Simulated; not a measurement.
The calculation used DFT PBE, scalar-relativistic, plane waves, PAW. All cells share a 420 eV cutoff and Γ-centred k meshes spaced about 0.3 Å⁻¹ or finer (0.25 for metals, 2π included). No spin polarisation.

A is a structure of MgSe on record, a cell as deposited in COD. B is the lowest cell that a search over 35 trial structures found, relaxed at this level.

A.

```cif
data_structure
_symmetry_space_group_name_H-M 'Fm-3m'
_symmetry_Int_Tables_number 225
_cell_length_a 5.4510
_cell_length_b 5.4510
_cell_length_c 5.4510
_cell_angle_alpha 90.000
_cell_angle_beta 90.000
_cell_angle_gamma 90.000
_cell_volume 161.97
loop_
_atom_site_label
_atom_site_type_symbol
_atom_site_symmetry_multiplicity
_atom_site_Wyckoff_symbol
_atom_site_fract_x
_atom_site_fract_y
_atom_site_fract_z
_atom_site_occupancy
Mg1 Mg 4 a 0.00000 0.00000 0.00000 1
Se1 Se 4 b 0.50000 0.00000 0.00000 1
```

B.

```cif
data_structure
_symmetry_space_group_name_H-M 'P6_3mc'
_symmetry_Int_Tables_number 186
_cell_length_a 4.2575
_cell_length_b 4.2575
_cell_length_c 6.8629
_cell_angle_alpha 90.000
_cell_angle_beta 90.000
_cell_angle_gamma 120.000
_cell_volume 107.73
loop_
_atom_site_label
_atom_site_type_symbol
_atom_site_symmetry_multiplicity
_atom_site_Wyckoff_symbol
_atom_site_fract_x
_atom_site_fract_y
_atom_site_fract_z
_atom_site_occupancy
Mg1 Mg 2 b 0.66667 0.33333 0.49799 1
Se1 Se 2 b 0.66667 0.33333 0.87700 1
```

Task: Relax A in the same way. Is it the structure of B, and which is lower?

Result: The two differ. A relaxes to Fm-3m (No. 225), 20 meV/atom higher than B; its volume changes by 3.2 % to 20.90 Å³/atom. The search had met this structure but ranked it below its leader. A cell on record that lies higher can be a polymorph of other temperatures or pressures, or show the functional's error.

Some structure types and database cells were kept out of the candidates from the start, so a known form may be missing.

Timing: of two of the runs behind this (PBE cell relaxation; inputs of 2 to 4 atoms), the shorter took 2.5 s of wall time and the longer 8.5 s, on one thread of AMD EPYC 9R45 (Zen 5). Launch command: `dft run input.yaml --threads 1 --pin off --max-ram 2560MiB --backend cpu --events-out ev --progress --plain --runs-dir out`. The hosts were shared, so the times are rough. The program was a development build.
